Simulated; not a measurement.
**InP with Be replacing In: Gradients around a point defect**

Defect: Be replacing In, cell charge -1, 54 atoms; a supercell of InP (zinc blende type, F-43m) built from an entry of the Crystallography Open Database (COD), with the ions relaxed around the defect (PBE).

Space group F-43m (No. 216); a = 17.6061 Å.

```
site  Wyckoff  site symmetry       x       y       z
  Be       4a           -43m  0.0000  0.0000  0.0000
 In2      48h            ..m  0.1633  0.9981  0.1633
 In5      16e            .3m  0.3327  0.8327  0.1673
 In9      16e            .3m  0.6665  0.6665  0.3335
In15      24f           2.mm  0.5000  0.6671  0.5000
 P28      16e            .3m  0.0736  0.9264  0.0736
 P29      24g           2.mm  0.2500  0.9180  0.2500
 P33      48h            ..m  0.5834  0.7505  0.4166
 P41      16e            .3m  0.4165  0.5835  0.4165
 P54       4c           -43m  0.7500  0.2500  0.7500
```

One atom of each set is listed; the run and its k-mesh use a cell of 54 atoms with edges of 12.45, 12.45, 12.45 Å.

Method: Kohn–Sham DFT, PBE, plane waves and PAW (field gradients read without the response of the frozen cores, which leaves them typically 4 to 6 % off), scalar-relativistic, 420 eV cutoff, Γ-centred 3×3×3 k-points, Fermi–Dirac smearing 0.01 eV, cell charge -1.

Conventions: |V_zz| ≥ |V_yy| ≥ |V_xx|, η = (V_xx − V_yy)/V_zz, C_Q = eQV_zz/h.

Moments used: Q(9Be) = 52.88 mb; Q(115In) = 772.0 mb. A dash for C_Q marks nuclei without such a moment.

Task: List the sites by distance from the defect with their parameters.

Result: The run is not spin-polarised.

```json
{"site": "Be", "atoms alike": "1", "distance (Å)": "0.00", "to the next image (Å)": "12.45", "V_zz (10²¹ V/m²)": "0.00", "η": "–", "C_Q (MHz)": "0"}
{"site": "P28", "atoms alike": "4", "distance (Å)": "2.24", "to the next image (Å)": "10.70", "V_zz (10²¹ V/m²)": "-2.31", "η": "0.00", "C_Q (MHz)": "–"}
{"site": "In2", "atoms alike": "12", "distance (Å)": "4.07", "to the next image (Å)": "8.38", "V_zz (10²¹ V/m²)": "-2.73", "η": "0.99", "C_Q (MHz)": "-51.0"}
{"site": "P33", "atoms alike": "12", "distance (Å)": "4.86", "to the next image (Å)": "8.68", "V_zz (10²¹ V/m²)": "-0.29", "η": "0.97", "C_Q (MHz)": "–"}
{"site": "In15", "atoms alike": "6", "distance (Å)": "5.86", "to the next image (Å)": "9.28", "V_zz (10²¹ V/m²)": "0.41", "η": "0.87", "C_Q (MHz)": "7.58"}
{"site": "P29", "atoms alike": "6", "distance (Å)": "6.39", "to the next image (Å)": "6.39", "V_zz (10²¹ V/m²)": "0.78", "η": "0.32", "C_Q (MHz)": "–"}
{"site": "In9", "atoms alike": "4", "distance (Å)": "7.19", "to the next image (Å)": "7.19", "V_zz (10²¹ V/m²)": "0.17", "η": "0.00", "C_Q (MHz)": "3.14"}
{"site": "In5", "atoms alike": "4", "distance (Å)": "7.19", "to the next image (Å)": "7.19", "V_zz (10²¹ V/m²)": "0.88", "η": "0.00", "C_Q (MHz)": "16.4"}
{"site": "P41", "atoms alike": "4", "distance (Å)": "7.62", "to the next image (Å)": "7.62", "V_zz (10²¹ V/m²)": "-0.052", "η": "0.00", "C_Q (MHz)": "–"}
{"site": "P54", "atoms alike": "1", "distance (Å)": "7.62", "to the next image (Å)": "7.62", "V_zz (10²¹ V/m²)": "0.00", "η": "–", "C_Q (MHz)": "–"}
```

In the pure host every site is cubic and has no gradient, so all of these come from the defect and its images.

The impurity has 4 P at 2.24 Å.

The defect repeats with the cell of 54 atoms, so it feels its images. P29, In9, In5, P41 and P54 lie about as near to a second image as to the first, so V_zz and η there (zeros too) aren't those beside a lone defect. The relaxation keeps the site symmetry -43m of the start, so the impurity can't leave its site; a start off the site could end lower. A uniform background compensates the cell's charge. Without spin–orbit coupling (the program notes it for In) the gradients can shift by some per cent, and by up to a factor of two as the program warns. With a gap of 0.7 eV on this mesh, small gradients can still move by 0.1 × 10²¹ V/m² or more as the k-mesh gets denser. Where η is near 1 the sign of V_zz means little.

The relaxation (4 steps) took 91 s of wall time (5.2 min of CPU time) and 6.3 GiB at its peak, on 4 threads of AMD EPYC 9R45 (Zen 5) (x86_64; 16 cores open to the job, memory cap 8.0 GiB, no GPU), a shared host with a load of 0.2 a core.
